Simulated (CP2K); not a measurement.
MoPt:

```
CELL_PARAMETERS angstrom
2.82147 0.00000 0.00000
-1.41074 2.44347 0.00000
0.00000 0.00000 4.52709
ATOMIC_POSITIONS crystal
Pt 0.33333 0.66667 0.50000
Mo 0.66667 0.33333 0.00000
```

The cell comes from a database or a generator and needn't be the stable form of this composition.

Base run:

| Property | Result |
| --- | --- |
| Program | CP2K 2026.2 |
| Functional | vdW-DF2 |
| Potentials or basis | POTENTIAL_UZH Pt GTH-PBE-q18, Mo GTH-PBE-q14; TZVP-MOLOPT-PBE-GTH basis |
| Density cutoff | 9184 eV |
| k mesh | 11 × 11 × 6 |
| Occupations | fermi-dirac, width 0.05 eV |
| Spin | no spin polarisation |

Its results: band gap on the k mesh none (metal or under the smearing width); pressure 19.5 GPa.

Problem. After a change of settings the same cell gave: band gap on the k mesh none (metal or under the smearing width); pressure -13.5 GPa. Which change was it?
A. functional from vdW-DF2 to PBEsol
B. functional from vdW-DF2 to LDA
C. functional from vdW-DF2 to rev-vdW-DF2
D. functional from vdW-DF2 to r2SCAN

Solution. B.

Caveats: the potentials were made for another functional, which shifts forces and pressure; the basis of atomic orbitals isn't converged, which shifts pressures, moduli and gaps.

Cost: 7 timed runs behind this (inputs of 2 atoms) took 84 s to 4.1 min of wall time each (median 1.7 min), on one thread of Intel Xeon 6975P-C (Granite Rapids). Of these: vdW-DF2 single point, 84 s; r2SCAN single point, 4.1 min. The times give a sense of scale, and aren't a controlled comparison. The hosts were shared with other jobs, which can slow a run.
